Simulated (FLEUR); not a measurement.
CrB2 under changes of volume

One of the cells (7.817 Å³/atom); the others are scaled copies at fixed shape and fractional positions:

```
Cr B
1.0
     2.97000    0.00000    0.00000
    -1.48500    2.57210    0.00000
     0.00000    0.00000    3.07000
Cr B
1 2
Direct
  0.00000 0.00000 0.00000
  0.66667 0.33333 0.50000
  0.33333 0.66667 0.50000
```

```yaml
Program: FLEUR MaX-R8.1 (later development tree)
Functional: r2SCAN
Potentials_or_basis: all-electron
Basis: FLAPW
Kmax: 4.93 1/bohr
k_mesh: 10 × 10 × 9
Occupations: fermi-dirac, width 0.05 eV
Spin: collinear spin, ferromagnetic start
Starting_moments: "[3.001, 0.0, 0.0] μB"
```

```tsv
volume (Å³/atom)	energy over the lowest point (meV/atom)	moment (μB per cell)
7.348	?	?
7.505	13.05	1.91
7.817	0.00	2.02
8.130	5.98	2.10
8.286	15.42	2.13
```

Q: What does the run at 7.348 Å³/atom give?

A: Energy over the lowest point 27.84 meV/atom; moment 1.88 μB per cell.

Worked out: A Birch-Murnaghan fit of order 2 (a polynomial in V^(-2/3)) to the other rows has its minimum at 7.86 Å³/atom with B0 = V·E''(V) = 242 GPa at fixed shape and positions, which overstates the stiffness. It gives 28.31 meV/atom at 7.348 Å³/atom, against the run's 27.84. A parabola through the other rows of the moment, of slope 0.445 μB per Å³/atom there, extrapolates to 1.84 μB, against the run's 1.88.

Energies are extrapolated to zero smearing.

Caveats: the meta-GGA is that of a development version, with a GGA for the radial functions and cores and without core tails; a cell with one magnetic atom can't hold antiferromagnetic order, which such compounds often take.

Time and hardware: 5 timed runs behind this (r2SCAN equation of state; inputs of 3 atoms) needed 2.7 to 3.2 min of wall time each (median 2.9 min), on one thread of Arm Neoverse V2. Launch command: `inpgen -f crystal.txt -profile fastHighL; fleur_MPI`. The hosts were shared with other jobs, which can slow a run.
